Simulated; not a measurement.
Runs of the program on TiTe2. It takes space group P-3m1 (No. 164, trigonal). Conventional cell: a = 3.777 Å, b = 3.777 Å, c = 6.498 Å, α = 90.00°, β = 90.00°, γ = 120.00°. Around Te (site symmetry 3m) lie 3 Ti at 2.77 Å. Ti (site symmetry -3m) is surrounded by 6 Te at 2.77 Å.

```csv
task,level,U,cell,cutoff (eV),hubbard projectors,double counting,gap on the mesh (eV),pressure (GPa),relaxed volume (Å³/atom),largest force (eV/Å)
relaxation of cell and atoms,revPBE,-,relaxed,420,-,-,none,0.0,40.80,-
relaxation of cell and atoms,RPBE,-,relaxed,420,-,-,none,0.0,38.17,-
relaxation of cell and atoms,PBEsol,-,relaxed,420,-,-,none,0.0,(c),-
relaxation of cell and atoms,LDA,-,relaxed,420,-,-,none,0.0,(a),-
relaxation of cell and atoms,r2SCAN,-,relaxed,500,-,-,none,0.0,28.37,-
projected density of states,PBEsol+U,Ti d U = 2 eV,as given,420,ortho-atomic (the default),fll (the default),none,(d),-,0.10
projected density of states,PBEsol+U,Ti d U = 8 eV,as given,420,ortho-atomic (the default),fll (the default),none,6.6,-,0.31
projected density of states,PBEsol+U,Ti d U = 1 eV,as given,420,ortho-atomic (the default),fll (the default),none,-1.6,-,(b)
```

Alike in all rows: potentials or basis built-in PAW; no spin polarisation; k mesh 8 × 8 × 4; smearing fermi-dirac 0.05 eV.

Estimate the missing entries.

(a) 24.60; (b) 0.12; (c) 25.40; (d) -0.8.

Caveats: the PAW data sets come from PBE, with cores solved anew for the run's functional, which leaves a small shift of forces and pressure; the plane-wave basis is chosen anew once the cell has moved, so the energies of steps on either side of that aren't comparable (some runs); this functional lacks dispersion, which binds the layers, so the pressure and a relaxed spacing across them are unreliable (some runs); U without spin polarisation on a metal has little footing (some runs); the U is typed as a test and isn't derived for this compound (some runs); the volume moved by over 15 % (some runs); this functional lacks dispersion, which binds the layers, so the pressure and a relaxed spacing across them are unreliable, and here the layers came unbound (some runs).

A k mesh can miss the band edges, and the runs leave out spin-orbit coupling on Te.

A gap of «none» marks a metal or a gap under the smearing width.

Runs at the PBE level aren't shown here.

Timing: 8 timed runs behind this (inputs of 3 atoms) needed 5.6 to 51 s of wall time each (median 12 s), on 2 threads of Intel Xeon Platinum 8488C (Sapphire Rapids). For example: PBEsol cell relaxation, 12 s; LDA cell relaxation, 13 s; r2SCAN cell relaxation, 27 s; RPBE cell relaxation, 45 s; revPBE cell relaxation, 51 s. Launch command: `dft run input.yaml --threads 2 --pin off --max-ram 5632MiB --backend cpu --events-out ev --progress --plain --runs-dir out`. The times give a sense of scale, and aren't a controlled comparison. The hosts were shared, so the times are rough. The program was a development build.
